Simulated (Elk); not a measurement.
# Bands of Hf

```
Hf
1.0
     4.96233    0.00000    0.00000
    -2.48116    4.29750    0.00000
     0.00000    0.00000    3.08623
Hf
3
Direct
  0.66667 0.33333 0.50000
  0.33333 0.66667 0.50000
  0.00000 0.00000 0.00000
```

Atom numbers follow the list: Hf1, Hf2, Hf3.

Structure from Materials Project entry mp-1009460 (possibly hypothetical), not relaxed further.

No spin–orbit coupling, which matters for the heavy atoms here.

Method: DFT, PBE, all-electron APW+lo, Dirac cores, scalar-relativistic bands in Elk 11.2.3 with local patches.

Sampling and basis: a Γ-centred 8×8×11 k mesh, Fermi–Dirac smearing of 0.0272 eV, R·Kmax = 8 on the mean sphere radius, lmax = 10, no spin polarisation; no run of a second program bears this one out, and levels, gaps and moments can depend on Elk's basis and start.

Points in fractions of the reciprocal vectors of this cell: Γ (0, 0, 0), M (0.5, 0, 0), K (0.333, 0.333, 0), A (0, 0, 0.5), L (0.5, 0, 0.5), H (0.333, 0.333, 0.5). The path joins them by straight lines in the order Γ–M–K–Γ–A–L–H–A–L; legs that retrace an earlier one aren't tabulated. Energies are in eV from the Fermi level.

Question: Metal or insulator at this level of theory?

Answer: No gap opens: metallic or semimetallic.

Question: Tabulate bands 37 to 42, counted from the lowest band of the run, along the path.

Answer: 
| k (1/Å) | point | band 37 | band 38 | band 39 | band 40 | band 41 | band 42 |
| --- | --- | --- | --- | --- | --- | --- | --- |
| 0.00 | Γ | -0.65 | -0.62 | -0.62 | -0.62 | 1.12 | 2.15 |
| 0.10 |  | -0.80 | -0.75 | -0.41 | -0.15 | 1.16 | 2.07 |
| 0.21 |  | -1.02 | -0.89 | -0.14 | 0.21 | 1.21 | 1.85 |
| 0.31 |  | -1.22 | -0.91 | 0.16 | 0.39 | 1.19 | 1.53 |
| 0.42 |  | -1.21 | -0.85 | 0.38 | 0.44 | 1.10 | 1.17 |
| 0.52 |  | -1.01 | -0.73 | 0.22 | 0.56 | 0.93 | 0.99 |
| 0.63 |  | -0.72 | -0.56 | -0.05 | 0.34 | 0.90 | 1.02 |
| 0.73 | M | -0.46 | -0.41 | -0.35 | 0.20 | 0.87 | 1.07 |
| 0.84 |  | -0.47 | -0.34 | -0.34 | 0.22 | 0.71 | 1.07 |
| 0.94 |  | -0.43 | -0.32 | -0.21 | 0.29 | 0.44 | 0.95 |
| 1.05 |  | -0.35 | -0.30 | -0.12 | 0.27 | 0.39 | 0.72 |
| 1.15 | K | -0.29 | -0.29 | -0.13 | 0.25 | 0.51 | 0.51 |
| 1.26 |  | -0.41 | -0.31 | -0.08 | 0.28 | 0.48 | 0.64 |
| 1.36 |  | -0.71 | -0.35 | 0.02 | 0.42 | 0.60 | 0.74 |
| 1.47 |  | -1.02 | -0.42 | -0.01 | 0.70 | 0.80 | 0.81 |
| 1.58 |  | -1.25 | -0.49 | -0.12 | 0.76 | 1.00 | 1.10 |
| 1.68 |  | -1.32 | -0.55 | -0.25 | 0.60 | 1.16 | 1.49 |
| 1.79 |  | -1.17 | -0.59 | -0.37 | 0.30 | 1.21 | 1.84 |
| 1.89 |  | -0.88 | -0.61 | -0.49 | -0.13 | 1.16 | 2.07 |
| 2.00 | Γ | -0.65 | -0.62 | -0.62 | -0.62 | 1.12 | 2.15 |
| 2.10 |  | -0.71 | -0.66 | -0.66 | -0.51 | 1.19 | 2.09 |
| 2.21 |  | -0.88 | -0.76 | -0.76 | -0.17 | 1.42 | 2.00 |
| 2.32 |  | -1.14 | -0.93 | -0.93 | 0.38 | 1.78 | 1.93 |
| 2.43 |  | -1.45 | -1.13 | -1.13 | 1.14 | 1.90 | 1.90 |
| 2.53 |  | -1.34 | -1.34 | -1.26 | 1.91 | 1.91 | 2.06 |
| 2.64 |  | -1.54 | -1.54 | -1.18 | 1.82 | 1.82 | 1.94 |
| 2.75 |  | -1.72 | -1.72 | -1.34 | 1.62 | 1.62 | 1.97 |
| 2.85 |  | -1.84 | -1.84 | -1.71 | 1.48 | 1.48 | 2.00 |
| 2.96 |  | -2.12 | -1.91 | -1.91 | 1.41 | 1.41 | 2.02 |
| 3.02 | A | -2.20 | -1.91 | -1.91 | 1.40 | 1.40 | 2.02 |
| 3.07 |  | -2.21 | -1.91 | -1.89 | 1.39 | 1.40 | 2.01 |
| 3.17 |  | -2.22 | -1.87 | -1.70 | 1.32 | 1.45 | 1.91 |
| 3.28 |  | -2.08 | -1.78 | -1.40 | 1.20 | 1.51 | 1.69 |
| 3.38 |  | -1.79 | -1.68 | -1.08 | 1.03 | 1.33 | 1.54 |
| 3.49 |  | -1.57 | -1.41 | -0.83 | 0.86 | 0.92 | 1.48 |
| 3.59 |  | -1.47 | -1.03 | -0.73 | 0.62 | 0.70 | 1.32 |
| 3.69 |  | -1.42 | -0.77 | -0.76 | 0.52 | 0.61 | 1.15 |
| 3.75 | L | -1.41 | -0.78 | -0.72 | 0.51 | 0.60 | 1.12 |
| 3.80 |  | -1.42 | -0.76 | -0.73 | 0.43 | 0.62 | 1.13 |
| 3.90 |  | -1.48 | -0.83 | -0.68 | 0.07 | 0.77 | 1.16 |
| 4.01 |  | -1.57 | -0.98 | -0.86 | 0.09 | 0.98 | 1.20 |
| 4.12 |  | -1.32 | -1.14 | -1.08 | 0.49 | 1.03 | 1.14 |
| 4.17 | H | -1.22 | -1.22 | -1.10 | 0.74 | 0.74 | 1.18 |
| 4.22 |  | -1.31 | -1.15 | -1.08 | 0.49 | 1.03 | 1.16 |
| 4.33 |  | -1.45 | -1.15 | -1.01 | 0.19 | 1.13 | 1.16 |
| 4.43 |  | -1.33 | -1.32 | -0.95 | 0.29 | 1.07 | 1.24 |
| 4.54 |  | -1.60 | -1.45 | -0.97 | 0.72 | 1.06 | 1.37 |
| 4.64 |  | -1.89 | -1.63 | -1.14 | 1.13 | 1.24 | 1.47 |
| 4.75 |  | -2.12 | -1.77 | -1.41 | 1.22 | 1.49 | 1.66 |
| 4.85 |  | -2.23 | -1.86 | -1.70 | 1.33 | 1.45 | 1.91 |
| 4.96 |  | -2.21 | -1.91 | -1.89 | 1.39 | 1.40 | 2.01 |
| 5.01 | A | -2.20 | -1.91 | -1.91 | 1.40 | 1.40 | 2.02 |

Run time: the Elk run behind this (3 atoms in its input) needed 4.5 min (wall time) on one thread of Arm Neoverse N1. Launch command: `OMP_NUM_THREADS=1 elk`. The host was shared with other jobs, which can slow a run.
